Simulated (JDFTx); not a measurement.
# InP (P6_3mc) in JDFTx: reference runs

Reference runs on InP: the cell as given and a disturbed copy.

Program: JDFTx 1.7.0 (patched build). These are calculated values, not measurements. Logs are shortened: lines on timing, memory, paths and dates and some standing lists are left out, and cuts for length are marked. The log counts tension as positive stress, the text compression.

### 1 The crystal as given

It takes space group P6_3mc (No. 186, hexagonal). Conventional cell: a = 4.168 Å, b = 4.168 Å, c = 6.840 Å, α = 90.00°, β = 90.00°, γ = 120.00°. In (site symmetry 3m) is surrounded by 4 P at 2.55 to 2.56 Å. P (site symmetry 3m) is surrounded by 4 In at 2.55 to 2.56 Å.

Measurements of this composition are mostly on another form, of space group No. 216.

### 2 Single point, PBE

The input, InP.in:

```
lattice \
    7.8765875919    -3.9382937958     0.0000000000 \
    0.0000000000     6.8213249496     0.0000000000 \
    0.0000000000     0.0000000000    12.9257079275
coords-type Lattice
ion In     0.3333333333     0.6666666667     0.0001962500 1
ion In     0.6666666667     0.3333333333     0.5001962500 1
ion P      0.3333333333     0.6666666667     0.3748047500 1
ion P      0.6666666667     0.3333333333     0.8748047500 1

ion-species pseudo/In.upf
ion-species pseudo/P.upf
elec-cutoff 35 280
elec-ex-corr gga-PBE
kpoint-folding 7 7 4
elec-smearing Fermi 0.0018374661
elec-n-bands 25
electronic-SCF nIterations 100 energyDiffThreshold 1e-09
electronic-minimize nIterations 30 energyDiffThreshold 1e-7
converge-empty-states yes
forces-output-coords Cartesian

dump-name run.$VAR
dump End Ecomponents EigStats BandEigs Kpoints Forces Stress ElecDensity Dtot KEdensity
```

Potentials or basis: PseudoDojo-SR-PBE-0.5-standard.

The run is started by

```
$ jdftx -c 1 -i InP.in -o InP.out
```

Log:

```text
*************** JDFTx 1.7.0 (patched build) ***************

Input parsed successfully to the following command list (including defaults):
[... the input with its defaults ...]

---------- Setting up symmetries ----------

Found 24 point-group symmetries of the bravais lattice
Found 12 space-group symmetries with basis
Applied RMS atom displacement 4.54755e-10 bohrs to make symmetries exact.

---------- Initializing the Grid ----------
R =
[      7.87659     -3.93829            0  ]
[            0      6.82132            0  ]
[            0            0      12.9257  ]
unit cell volume = 694.482
G =
[   0.797704   0.460555         -0  ]
[          0   0.921109          0  ]
[          0         -0     0.4861  ]
Minimum fftbox size, Smin = [  60  60  100  ]
Chosen fftbox size, S = [  60  60  100  ]

---------- Initializing tighter grid for wavefunction operations ----------
R =
[      7.87659     -3.93829            0  ]
[            0      6.82132            0  ]
[            0            0      12.9257  ]
unit cell volume = 694.482
G =
[   0.797704   0.460555         -0  ]
[          0   0.921109          0  ]
[          0         -0     0.4861  ]
Minimum fftbox size, Smin = [  44  44  72  ]
Chosen fftbox size, S = [  48  48  72  ]

---------- Exchange Correlation functional ----------
Initalized PBE GGA exchange.
Initalized PBE GGA correlation.

---------- Setting up pseudopotentials ----------
Width of ionic core gaussian charges (only for fluid interactions / plotting) set to 0

Reading pseudopotential file 'pseudo/In.upf':
  'In' pseudopotential, 'PBE' functional
  Generated using ONCVPSP code by D. R. Hamann
  13 valence electrons, 3 orbitals, 6 projectors, 1001 radial grid points, with lMax = 2
    4D    l: 2   occupation: 10.0   eigenvalue: -0.684392
    5S    l: 0   occupation:  2.0   eigenvalue: -0.301765
    5P    l: 1   occupation:  1.0   eigenvalue: -0.092561
  Core radius for overlap checks: 2.17 bohrs.

Reading pseudopotential file 'pseudo/P.upf':
  'P' pseudopotential, 'PBE' functional
  Generated using ONCVPSP code by D. R. Hamann
  5 valence electrons, 2 orbitals, 6 projectors, 1001 radial grid points, with lMax = 2
    3S    l: 0   occupation:  2.0   eigenvalue: -0.513364
    3P    l: 1   occupation:  3.0   eigenvalue: -0.202372
  Core radius for overlap checks: 1.66 bohrs.

Initialized 2 species with 4 total atoms.

Folded 1 k-points by 7x7x4 to 196 k-points.

---------- Setting up k-points, bands, fillings ----------
Adding inversion symmetry to k-mesh for non-inversion-symmetric unit cell.
Reduced to 24 k-points under symmetry.
Computing the number of bands and number of electrons
Calculating initial fillings.
nElectrons:  36.000000   nBands: 25   nStates: 24

----- Setting up reduced wavefunction bases (one per k-point) -----
average nbasis = 6869.566 , ideal nbasis = 6868.426

---------- Setting up ewald sum ----------
Optimum gaussian width for ewald sums = 2.804059 bohr.
Real space sum over 1089 unit cells with max indices [  5  5  4  ]
Reciprocal space sum over 2873 terms with max indices [  6  6  8  ]

---------- Allocating electronic variables ----------
Initializing wave functions:  linear combination of atomic orbitals
In pseudo-atom occupations:   s ( 2 )  p ( 1 )  d ( 10 )
P pseudo-atom occupations:   s ( 2 )  p ( 3 )
	FillingsUpdate:  mu: +0.293423530  nElectrons: 36.000000
LCAOMinimize: Iter:   0  F: -126.4707829565550838  |grad|_K:  2.676e-03  alpha:  1.000e+00
	FillingsUpdate:  mu: +0.272526296  nElectrons: 36.000000
LCAOMinimize: Iter:   1  F: -126.5022095279019823  |grad|_K:  6.627e-05  alpha:  4.803e-01  linmin: -3.111e-01  cgtest:  8.836e-01
LCAOMinimize: Encountered beta<0, resetting CG.
[... 5 lines of inner loops ...]
LCAOMinimize: Iter:   4  F: -126.5022317080521361  |grad|_K:  8.011e-08  alpha:  9.300e-01  linmin:  9.335e-04  cgtest: -8.206e-03
	FillingsUpdate:  mu: +0.272194557  nElectrons: 36.000000
LCAOMinimize: Iter:   5  F: -126.5022317080957350  |grad|_K:  1.332e-08  alpha:  7.637e-01  linmin: -3.162e-02  cgtest:  6.745e-02
LCAOMinimize: Converged (|Delta F|<1.000000e-06 for 2 iters).

-------- Electronic minimization -----------
Will mix electronic density at each iteration.
	FillingsUpdate:  mu: +0.272194557  nElectrons: 36.000000
	FillingsUpdate:  mu: +0.262941192  nElectrons: 36.000000
SCF: Cycle:  0   F: -126.578333218562520   dF: -7.610e-02   |Residual|: 6.048e-02   |deigs|: 3.363e-02
	FillingsUpdate:  mu: +0.263224041  nElectrons: 36.000000
SCF: Cycle:  1   F: -126.580364382646692   dF: -2.031e-03   |Residual|: 3.601e-02   |deigs|: 3.481e-03
	FillingsUpdate:  mu: +0.265376351  nElectrons: 36.000000
SCF: Cycle:  2   F: -126.580657513799338   dF: -2.931e-04   |Residual|: 5.520e-03   |deigs|: 3.346e-03
	FillingsUpdate:  mu: +0.265851124  nElectrons: 36.000000
SCF: Cycle:  3   F: -126.580699055327003   dF: -4.154e-05   |Residual|: 2.838e-03   |deigs|: 3.969e-04
	FillingsUpdate:  mu: +0.266476013  nElectrons: 36.000000
SCF: Cycle:  4   F: -126.580710527028103   dF: -1.147e-05   |Residual|: 1.139e-03   |deigs|: 6.799e-04
	FillingsUpdate:  mu: +0.266513964  nElectrons: 36.000000
SCF: Cycle:  5   F: -126.580713698846452   dF: -3.172e-06   |Residual|: 2.733e-04   |deigs|: 6.761e-05
	FillingsUpdate:  mu: +0.266580475  nElectrons: 36.000000
SCF: Cycle:  6   F: -126.580715245572534   dF: -1.547e-06   |Residual|: 1.118e-04   |deigs|: 7.047e-05
	FillingsUpdate:  mu: +0.266580292  nElectrons: 36.000000
SCF: Cycle:  7   F: -126.580716255546520   dF: -1.010e-06   |Residual|: 3.578e-05   |deigs|: 5.677e-05
	FillingsUpdate:  mu: +0.266582567  nElectrons: 36.000000
SCF: Cycle:  8   F: -126.580716788791193   dF: -5.332e-07   |Residual|: 1.788e-05   |deigs|: 4.688e-05
	FillingsUpdate:  mu: +0.266581748  nElectrons: 36.000000
SCF: Cycle:  9   F: -126.580717094146493   dF: -3.054e-07   |Residual|: 1.510e-05   |deigs|: 7.771e-05
	FillingsUpdate:  mu: +0.266581615  nElectrons: 36.000000
SCF: Cycle: 10   F: -126.580717261195758   dF: -1.670e-07   |Residual|: 6.849e-06   |deigs|: 3.538e-05
	FillingsUpdate:  mu: +0.266581474  nElectrons: 36.000000
SCF: Cycle: 11   F: -126.580717365318137   dF: -1.041e-07   |Residual|: 6.661e-06   |deigs|: 2.937e-05
	FillingsUpdate:  mu: +0.266581524  nElectrons: 36.000000
SCF: Cycle: 12   F: -126.580717423985746   dF: -5.867e-08   |Residual|: 6.118e-06   |deigs|: 5.841e-05
	FillingsUpdate:  mu: +0.266581539  nElectrons: 36.000000
SCF: Cycle: 13   F: -126.580717457085143   dF: -3.310e-08   |Residual|: 1.137e-05   |deigs|: 5.318e-05
	FillingsUpdate:  mu: +0.266581385  nElectrons: 36.000000
SCF: Cycle: 14   F: -126.580717474464123   dF: -1.738e-08   |Residual|: 7.290e-06   |deigs|: 2.695e-05
	FillingsUpdate:  mu: +0.266581431  nElectrons: 36.000000
SCF: Cycle: 15   F: -126.580717487778543   dF: -1.331e-08   |Residual|: 6.788e-06   |deigs|: 2.119e-05
	FillingsUpdate:  mu: +0.266581486  nElectrons: 36.000000
SCF: Cycle: 16   F: -126.580717494077007   dF: -6.298e-09   |Residual|: 6.876e-06   |deigs|: 1.121e-05
	FillingsUpdate:  mu: +0.266581603  nElectrons: 36.000000
SCF: Cycle: 17   F: -126.580717497001700   dF: -2.925e-09   |Residual|: 5.422e-06   |deigs|: 1.127e-05
	FillingsUpdate:  mu: +0.266581724  nElectrons: 36.000000
SCF: Cycle: 18   F: -126.580717498956531   dF: -1.955e-09   |Residual|: 4.220e-06   |deigs|: 1.440e-05
	FillingsUpdate:  mu: +0.266581752  nElectrons: 36.000000
SCF: Cycle: 19   F: -126.580717500076588   dF: -1.120e-09   |Residual|: 3.037e-06   |deigs|: 1.573e-05
	FillingsUpdate:  mu: +0.266581734  nElectrons: 36.000000
SCF: Cycle: 20   F: -126.580717500789760   dF: -7.132e-10   |Residual|: 3.151e-06   |deigs|: 1.217e-05
	FillingsUpdate:  mu: +0.266581834  nElectrons: 36.000000
SCF: Cycle: 21   F: -126.580717501080471   dF: -2.907e-10   |Residual|: 1.589e-06   |deigs|: 1.033e-05
SCF: Converged (|Delta E|<1.000000e-09 for 2 iters).

Setting wave functions to eigenvectors of Hamiltonian
Converging empty states (this may take a while):
EmptyStates: None of the convergence criteria satisfied.
|deigs|: 2.977e-04

# Stress tensor in Cartesian coordinates [Eh/a0^3]:
[ -6.13881e-05            0            0  ]
[            0 -6.13881e-05            0  ]
[            0            0 -6.13799e-05  ]

# Ionic positions in lattice coordinates:
ion In   0.333333333333333   0.666666666666667   0.000196250000000 1
ion In   0.666666666666667   0.333333333333333   0.500196250000000 1
ion P   0.333333333333333   0.666666666666667   0.374804750000000 1
ion P   0.666666666666667   0.333333333333333   0.874804750000000 1

# Forces in Cartesian coordinates:
force In  -0.000000000000000   0.000000000000000   0.000023167075206 1
force In   0.000000000000000   0.000000000000000   0.000023167075206 1
force P   0.000000000000000   0.000000000000000  -0.000024346839353 1
force P  -0.000000000000000  -0.000000000000000  -0.000024346839353 1

# Energy components:
   Eewald =      -88.9734516020774464
       EH =       37.2658454427503898
     Eloc =     -112.0304470640775065
      Enl =      -27.6606796619480342
      Exc =      -44.2114048355240925
 Exc_core =       20.2072276288111006
       KE =       88.8221932566988386
-------------------------------------
     Etot =     -126.5807168353667436
       TS =        0.0000006657137279
-------------------------------------
        F =     -126.5807175010804713

IonicMinimize: Iter:   0  F: -126.580717501080471  |grad|_K:  1.372e-05
IonicMinimize: Converged (|grad|_K<1.000000e-04).

#--- Lowdin population analysis ---
# oxidation-state In +0.334 +0.334
# oxidation-state P -0.298 -0.298

Dumping 'run.eigStats' ...
	eMin: -0.275329 at state 9 ( [ +0.000000 +0.428571 +0.000000 ] spin 0 )
	HOMO: +0.253835 at state 0 ( [ +0.000000 +0.000000 +0.000000 ] spin 0 )
	mu  : +0.266582
	LUMO: +0.277750 at state 0 ( [ +0.000000 +0.000000 +0.000000 ] spin 0 )
	eMax: +0.540721 at state 10 ( [ +0.000000 +0.428571 +0.250000 ] spin 0 )
	HOMO-LUMO gap: +0.023914
	Optical gap  : +0.023914 at state 0 ( [ +0.000000 +0.000000 +0.000000 ] spin 0 )
WARNING: the last solve of the electrons (or of bands or displaced states from it) ended unconverged.
Done!
```

Wall time 4.8 min (1 thread of Arm Neoverse V2, shared host); peak memory 0.32 GiB.

What came out:

```yaml
Free_energy: -3444.4368 eV
Pressure: 1.8 GPa
Band_gap_on_the_k_mesh: 0.65 eV, direct
Loewdin_charges: In +0.33; P -0.30 e
```

Levels at points of the mesh, in eV from the valence-band top:
| k point | band 14 | band 15 | band 16 | band 17 | band 18 | band 19 | band 20 | band 21 | band 22 | band 23 |
| --- | --- | --- | --- | --- | --- | --- | --- | --- | --- | --- |
| (0.00, 0.00, 0.00) | -1.00 | -1.00 | -0.10 | 0.00 | 0.00 | 0.65 | 1.19 | 3.96 | 3.96 | 4.25 |
| (0.00, 0.00, 0.50) | -3.46 | -0.55 | -0.55 | -0.55 | -0.55 | 1.76 | 1.76 | 4.55 | 4.55 | 4.55 |

Caveat: the empty levels aren't tightly converged; spin-orbit coupling is left out, which moves the levels of the heavy elements.

### 3 Single point, PBE (atoms moved at random, drawn with an rms of 0.05 Å)

InP.in: that of step 2 with these lines changed.

```diff
@@ -5,6 +5,6 @@
 coords-type Lattice
-ion In     0.3333333333     0.6666666667     0.0001962500 1
-ion In     0.6666666667     0.3333333333     0.5001962500 1
-ion P      0.3333333333     0.6666666667     0.3748047500 1
-ion P      0.6666666667     0.3333333333     0.8748047500 1
+ion In     0.3224180000     0.6639400000     0.0104460000 1
+ion In     0.6614940000     0.3226800000     0.5011920000 1
+ion P      0.3433090000     0.6647450000     0.3725540000 1
+ion P      0.6745280000     0.3454040000     0.8766760000 1
```

Potentials or basis: PseudoDojo-SR-PBE-0.5-standard.

The run is started by

```
$ jdftx -c 1 -i InP.in -o InP.out
```

Log:

```text
*************** JDFTx 1.7.0 (patched build) ***************

Input parsed successfully to the following command list (including defaults):
[... the input with its defaults ...]

---------- Setting up symmetries ----------

Found 24 point-group symmetries of the bravais lattice
Found 1 space-group symmetries with basis
Applied RMS atom displacement 0 bohrs to make symmetries exact.

---------- Initializing the Grid ----------
R =
[      7.87659     -3.93829            0  ]
[            0      6.82132            0  ]
[            0            0      12.9257  ]
unit cell volume = 694.482
G =
[   0.797704   0.460555         -0  ]
[          0   0.921109          0  ]
[          0         -0     0.4861  ]
Minimum fftbox size, Smin = [  60  60  100  ]
Chosen fftbox size, S = [  60  60  100  ]

---------- Initializing tighter grid for wavefunction operations ----------
R =
[      7.87659     -3.93829            0  ]
[            0      6.82132            0  ]
[            0            0      12.9257  ]
unit cell volume = 694.482
G =
[   0.797704   0.460555         -0  ]
[          0   0.921109          0  ]
[          0         -0     0.4861  ]
Minimum fftbox size, Smin = [  44  44  72  ]
Chosen fftbox size, S = [  48  48  72  ]

---------- Exchange Correlation functional ----------
Initalized PBE GGA exchange.
Initalized PBE GGA correlation.

---------- Setting up pseudopotentials ----------
Width of ionic core gaussian charges (only for fluid interactions / plotting) set to 0

Reading pseudopotential file 'pseudo/In.upf':
  'In' pseudopotential, 'PBE' functional
  Generated using ONCVPSP code by D. R. Hamann
  13 valence electrons, 3 orbitals, 6 projectors, 1001 radial grid points, with lMax = 2
    4D    l: 2   occupation: 10.0   eigenvalue: -0.684392
    5S    l: 0   occupation:  2.0   eigenvalue: -0.301765
    5P    l: 1   occupation:  1.0   eigenvalue: -0.092561
  Core radius for overlap checks: 2.17 bohrs.

Reading pseudopotential file 'pseudo/P.upf':
[... 46 lines left out ...]
	FillingsUpdate:  mu: +0.264350191  nElectrons: 36.000000
SCF: Cycle:  1   F: -126.578033978263534   dF: -2.265e-03   |Residual|: 3.644e-02   |deigs|: 3.537e-03
	FillingsUpdate:  mu: +0.266221913  nElectrons: 36.000000
SCF: Cycle:  2   F: -126.578379105732481   dF: -3.451e-04   |Residual|: 5.704e-03   |deigs|: 3.375e-03
	FillingsUpdate:  mu: +0.266766736  nElectrons: 36.000000
SCF: Cycle:  3   F: -126.578427527336160   dF: -4.842e-05   |Residual|: 2.951e-03   |deigs|: 4.588e-04
	FillingsUpdate:  mu: +0.267364003  nElectrons: 36.000000
SCF: Cycle:  4   F: -126.578439278939385   dF: -1.175e-05   |Residual|: 1.197e-03   |deigs|: 6.661e-04
	FillingsUpdate:  mu: +0.267419958  nElectrons: 36.000000
SCF: Cycle:  5   F: -126.578442925605273   dF: -3.647e-06   |Residual|: 3.231e-04   |deigs|: 7.895e-05
	FillingsUpdate:  mu: +0.267481949  nElectrons: 36.000000
SCF: Cycle:  6   F: -126.578444572490596   dF: -1.647e-06   |Residual|: 1.450e-04   |deigs|: 7.378e-05
	FillingsUpdate:  mu: +0.267482975  nElectrons: 36.000000
SCF: Cycle:  7   F: -126.578445731597512   dF: -1.159e-06   |Residual|: 4.825e-05   |deigs|: 9.292e-05
[... 13 lines left out ...]
SCF: Cycle: 14   F: -126.578447118285169   dF: -2.120e-08   |Residual|: 1.095e-06   |deigs|: 3.342e-05
	FillingsUpdate:  mu: +0.267484779  nElectrons: 36.000000
SCF: Cycle: 15   F: -126.578447130162360   dF: -1.188e-08   |Residual|: 1.072e-06   |deigs|: 3.396e-05
	FillingsUpdate:  mu: +0.267484840  nElectrons: 36.000000
SCF: Cycle: 16   F: -126.578447137410365   dF: -7.248e-09   |Residual|: 9.244e-07   |deigs|: 2.986e-05
	FillingsUpdate:  mu: +0.267484868  nElectrons: 36.000000
SCF: Cycle: 17   F: -126.578447141040016   dF: -3.630e-09   |Residual|: 1.067e-06   |deigs|: 2.091e-05
	FillingsUpdate:  mu: +0.267484872  nElectrons: 36.000000
SCF: Cycle: 18   F: -126.578447143293232   dF: -2.253e-09   |Residual|: 1.532e-06   |deigs|: 2.682e-05
	FillingsUpdate:  mu: +0.267484772  nElectrons: 36.000000
SCF: Cycle: 19   F: -126.578447144354755   dF: -1.062e-09   |Residual|: 3.480e-06   |deigs|: 3.008e-05
	FillingsUpdate:  mu: +0.267484775  nElectrons: 36.000000
SCF: Cycle: 20   F: -126.578447144966162   dF: -6.114e-10   |Residual|: 3.898e-06   |deigs|: 3.263e-05
	FillingsUpdate:  mu: +0.267484778  nElectrons: 36.000000
SCF: Cycle: 21   F: -126.578447145280734   dF: -3.146e-10   |Residual|: 3.588e-06   |deigs|: 1.749e-05
SCF: Converged (|Delta E|<1.000000e-09 for 2 iters).

Setting wave functions to eigenvectors of Hamiltonian
Converging empty states (this may take a while):
EmptyStates: None of the convergence criteria satisfied.
|deigs|: 4.184e-04

# Stress tensor in Cartesian coordinates [Eh/a0^3]:
[ -5.53513e-05  1.13995e-06 -2.69637e-05  ]
[  1.13995e-06 -3.67463e-05 -2.12127e-05  ]
[ -2.69637e-05 -2.12127e-05  -0.00010807  ]

# Ionic positions in lattice coordinates:
ion In   0.322418000000000   0.663940000000000   0.010446000000000 1
ion In   0.661494000000000   0.322680000000000   0.501192000000000 1
ion P   0.343309000000000   0.664745000000000   0.372554000000000 1
ion P   0.674528000000000   0.345404000000000   0.876676000000000 1

# Forces in Cartesian coordinates:
force In   0.007325113728427   0.007216529069993  -0.014905651566237 1
force In   0.006186141382790   0.004765833494808   0.002301439447081 1
force P  -0.006301634930246  -0.004086313993144   0.011972252744599 1
force P  -0.007210701717063  -0.007890594041414   0.000628802781138 1

# Energy components:
   Eewald =      -88.9378483083485349
       EH =       37.2896035017386893
     Eloc =     -112.0902958284965081
      Enl =      -27.6574978596531302
      Exc =      -44.2116953700461579
 Exc_core =       20.2072275090231308
       KE =       88.8220605396571870
-------------------------------------
     Etot =     -126.5784458161252957
       TS =        0.0000013291554430
-------------------------------------
        F =     -126.5784471452807338

IonicMinimize: Iter:   0  F: -126.578447145280734  |grad|_K:  7.684e-03
IonicMinimize: None of the convergence criteria satisfied after 0 iterations.

#--- Lowdin population analysis ---
# oxidation-state In +0.329 +0.341
# oxidation-state P -0.297 -0.300

Dumping 'run.eigStats' ...
	eMin: -0.276904 at state 11 ( [ +0.000000 +0.428571 +0.000000 ] spin 0 )
	HOMO: +0.256872 at state 0 ( [ +0.000000 +0.000000 +0.000000 ] spin 0 )
	mu  : +0.267485
	LUMO: +0.277145 at state 0 ( [ +0.000000 +0.000000 +0.000000 ] spin 0 )
	eMax: +0.542896 at state 12 ( [ +0.000000 +0.428571 +0.250000 ] spin 0 )
	HOMO-LUMO gap: +0.020274
	Optical gap  : +0.020274 at state 0 ( [ +0.000000 +0.000000 +0.000000 ] spin 0 )
WARNING: the last solve of the electrons (or of bands or displaced states from it) ended unconverged.
Done!
```

It took 20 min on 1 thread of Arm Neoverse V2, shared host; peak memory 1.1 GiB.

What came out:

| Quantity | Value |
| --- | --- |
| Free energy | -3444.3750 eV |
| Pressure | 2.0 GPa |
| Largest force | 0.931 eV/Å |
| Band gap on the k mesh | 0.55 eV, direct |
| Loewdin charges | In +0.33, +0.34; P -0.30 e |

Forces in eV/Å, atoms in the order of the input:
```
In   0.377  0.371 -0.766
In   0.318  0.245  0.118
P   -0.324 -0.210  0.616
P   -0.371 -0.406  0.032
```

Stress tensor (GPa, compression positive):
```
 1.63 -0.03  0.79
-0.03  1.08  0.62
 0.79  0.62  3.18
```

Caveat: the empty levels aren't tightly converged; spin-orbit coupling is left out, which moves the levels of the heavy elements.
